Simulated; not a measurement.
## RbH under changes of volume

One of the cells (27.503 Å³/atom); the others are scaled copies at fixed shape and fractional positions:

```
CELL_PARAMETERS angstrom
0.00000 3.01850 3.01850
3.01850 0.00000 3.01850
3.01850 3.01850 0.00000
ATOMIC_POSITIONS crystal
Rb 0.00000 0.00000 0.00000
H 0.50000 0.50000 0.50000
```

| Item | Value |
| --- | --- |
| Program | unnamed code |
| Functional | LDA |
| Potentials or basis | all-electron LAPW, scalar-relativistic |
| Cutoff | 108 eV (chosen from the basis error) |
| Basis error allowed | 0.001 eV/atom |
| k mesh | 8 × 8 × 8 |
| Occupations | fermi-dirac, width 0.05 eV |
| Spin | no spin polarisation |

| volume (Å³/atom) | energy over the lowest point (meV/atom) | pressure (GPa) | gap on the mesh (eV) |
| --- | --- | --- | --- |
| 25.852 | 0.00 | -0.9 | 2.49 |
| 26.402 | 3.32 | -1.1 | 2.51 |
| 26.953 | 7.38 | -1.3 | 2.52 |
| 27.503 | 12.12 | -1.5 | 2.53 |
| 28.053 | ? | ? | ? |
| 28.603 | 23.32 | -1.8 | 2.56 |
| 29.153 | 29.66 | -1.9 | 2.56 |

Question: What does the run at 28.053 Å³/atom give?

Answer: Energy over the lowest point 17.45 meV/atom; pressure -1.6 GPa; gap on the mesh 2.55 eV.

Worked out: A Birch-Murnaghan fit of order 3 (a polynomial in V^(-2/3)) to the other rows has no minimum within the range. It gives 17.45 meV/atom at 28.053 Å³/atom, against the run's 17.45, and -dE/dV = -1.6 GPa, against -1.6. A straight line through the other rows of the gap, of slope 0.594 eV per unit of ln V (its deformation potential), gives 2.54 eV, against the run's 2.55.

Energies are extrapolated to zero smearing.

A mesh can miss the band edges. Spin-orbit coupling on Rb is left out.

Run times: 7 timed runs behind this (LDA single point; inputs of 2 atoms) took 1.9 to 2.1 s of wall time each (median 2 s), on one thread of AMD EPYC 7R43 (Zen 3). Launch command: `dft run input.yaml --threads 1 --pin off --max-ram 3072MiB --backend cpu --events-out ev --progress --plain --runs-dir out`. The hosts were shared, so the times are rough. The program was a development build.
